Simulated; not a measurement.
**Relativistic treatment of Ba**

```
Ba
1.0
     0.00000    3.23267    3.23267
     3.23267    0.00000    3.23267
     3.23267    3.23267    0.00000
Ba
1
Direct
  0.00000 0.00000 0.00000
```

Structure from Materials Project entry mp-10679 (possibly hypothetical), not relaxed further.

One fixed cell is solved with r²SCAN by full-potential LAPW under different relativistic treatments. Pressure is positive in compression.

Spin–orbit coupling is left out, though it moves levels of the heavy atoms by tenths of an eV or more.

Settings: a Γ-centred 9×9×9 k mesh, Fermi–Dirac smearing of 0.05 eV, basis error target 0.25 meV/atom, no spin polarisation.

| setting | P (GPa) | lowest level at Γ above −25 eV, from the valence-band top or, without a gap, the Fermi level (eV) |
| --- | --- | --- |
| scalar-relativistic | ? | ? |
| non-relativistic | -0.25 | -14.33 |

Q: What belongs in the row "scalar-relativistic", column "P (GPa)"?

A: -0.09.

Q: Give the missing entry: row "scalar-relativistic", column "lowest level at Γ above −25 eV, from the valence-band top or, without a gap, the Fermi level (eV)".

A: -14.71.

Of two timed runs behind this, the shorter took 4.2 s of wall time and the longer 9.1 s, on one thread (processor not recorded). Launch command of the longer: `dft run input.yaml --threads 1 --pin off --max-ram 2048MiB --backend cpu --events-out ev --progress --plain --runs-dir out`. The program was a development build.
